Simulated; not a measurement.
Runs of the program on SiNi. It takes space group Pnma (No. 62, orthorhombic). Conventional cell: a = 5.173 Å, b = 3.338 Å, c = 5.605 Å, α = 90.00°, β = 90.00°, γ = 90.00°. Ni (site symmetry m) has 6 Si at 2.28 to 2.40 Å as nearest neighbours. Around Si (site symmetry m) lie 6 Ni at 2.28 to 2.40 Å.

```csv
level,gap on the mesh (eV),pressure (GPa),moment (μB),relaxed volume (Å³/atom)
RPBE+D3(BJ),none,0.0,0.00,10.09
LDA,none,0.0,0.00,11.52
PBEsol+D3(BJ),none,0.0,0.00,11.44
BLYP+D3(BJ),none,0.0,0.00,(a)
```

Alike in all rows: task relaxation of cell and atoms; potentials or basis built-in PAW; spin collinear, ferromagnetic start; cell relaxed; k mesh 5 × 8 × 5; cutoff (eV) 420; smearing fermi-dirac 0.05 eV.

**Question.** Fill in the values left out.

**Answer.** (a) 11.88.

Caveats: the plane-wave basis is chosen anew once the cell has moved, so the energies of steps on either side of that aren't comparable; the PAW data sets come from PBE, with cores solved anew for the run's functional, which leaves a small shift of forces and pressure; the starting moments weren't kept; pairwise dispersion overbinds metals, which lowers pressure and volume (some runs); the volume moved by over 15 % (some runs); the volume moved by -17 % from the deposited cell, more than functionals usually miss (some runs).

A gap of «none» marks a metal or a gap under the smearing width.

Wall time of the runs with 8 atoms in the input: LDA cell relaxation, 54 s; PBEsol+D3(BJ) cell relaxation, 64 s; BLYP+D3(BJ) cell relaxation, 67 s; RPBE+D3(BJ) cell relaxation, 2.8 min. They ran on 4 threads of Arm Neoverse V1 or Intel Xeon Platinum 8375C (Ice Lake). The times give a sense of scale, and aren't a controlled comparison. The hosts were shared, so the times are rough. The program was a development build.
